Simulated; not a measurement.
Input, command and steps of a relaxation.

```yaml
crystal:
  lattice:
    - [1.4926051999, 0.861756014, 5.7160774699]
    - [-1.4926051999, 0.861756014, 5.7160774699]
    - [0.0, -1.7235120279, 5.7160774699]
  atoms:
    - { symbol: Al, position: [0.8070616842, 0.8070616842, 0.8070616842] }
    - { symbol: Al, position: [0.3067140361, 0.3067140361, 0.3067140361] }
    - { symbol: O, position: [0.9717964861, 0.9717964861, 0.9717964861] }
    - { symbol: O, position: [0.4178830305, 0.4178830305, 0.4178830305] }
    - { symbol: O, position: [0.193543743, 0.193543743, 0.193543743] }
basis:
  ecutwfc: 420
kpoints:
  mp_grid: { grid: [12, 12, 12] }
hamiltonian:
  xc: pbesol
scf:
  occupations: { method: gaussian, width: 0.02 }
output:
  forces: true
  stress: true
  eigenvalues: true
relax:
  adjacent_minimum: "off"
  f_tol: 0.01
  max_steps: 30
  cell: { stress_tol: 0.1, fix: [volume] }
```

```bash
dft run input.yaml --threads 1 --pin off --max-ram 2560MiB --backend cpu --events-out ev --progress --plain --runs-dir out
```

Method: DFT PBEsol, scalar-relativistic, plane waves, PAW.

The volume is held at 0.97 times that of the relaxed cell.

Of 4 frames 3 are shown, positions in Å and forces in eV/Å; the SCF threshold varies from step to step. Steps run on the plane waves of an earlier cell, with a Pulay correction in the pressure. The basis is chosen afresh for the last frame, the zero of the energies, and at times for earlier ones too; energy and pressure step there, also at an unchanged geometry.

```xyz
5
Lattice="1.4926 0.8618 5.7161 -1.4926 0.8618 5.7161 0.0000 -1.7235 5.7161" Properties=species:S:1:pos:R:3:forces:R:3 pbc="T T T" step=1 free_energy_over_end_meV_per_atom=0.10 pressure_GPa=7.25
Al    0.0000    0.0000   13.8397    0.0000    0.0000   -0.0092
Al    0.0000    0.0000    5.2596    0.0000    0.0000   -0.0097
O     0.0000    0.0000   16.6646    0.0000    0.0000   -0.0048
O     0.0000    0.0000    7.1660    0.0000    0.0000   -0.0531
O     0.0000    0.0000    3.3189    0.0000    0.0000    0.0768
5
Lattice="1.4932 0.8621 5.7114 -1.4932 0.8621 5.7114 0.0000 -1.7242 5.7114" Properties=species:S:1:pos:R:3:forces:R:3 pbc="T T T" step=2 free_energy_over_end_meV_per_atom=0.04 pressure_GPa=7.21
Al    0.0000    0.0000   13.8284    0.0000    0.0000   -0.0021
Al    0.0000    0.0000    5.2552    0.0000    0.0000   -0.0122
O     0.0000    0.0000   16.6507    0.0000    0.0000   -0.0006
O     0.0000    0.0000    7.1599    0.0000    0.0000   -0.0391
O     0.0000    0.0000    3.3168    0.0000    0.0000    0.0540
5
Lattice="1.4942 0.8627 5.7036 -1.4942 0.8627 5.7036 0.0000 -1.7254 5.7036" Properties=species:S:1:pos:R:3:forces:R:3 pbc="T T T" step=4 free_energy_over_end_meV_per_atom=0.00 pressure_GPa=7.13
Al    0.0000    0.0000   13.8100    0.0000    0.0000   -0.0059
Al    0.0000    0.0000    5.2471    0.0000    0.0000   -0.0038
O     0.0000    0.0000   16.6274    0.0000    0.0000    0.0048
O     0.0000    0.0000    7.1491    0.0000    0.0000    0.0073
O     0.0000    0.0000    3.3140    0.0000    0.0000   -0.0024
```

It took 59 s on 1 thread of Arm Neoverse V1 (shared host), peak memory 0.43 GiB.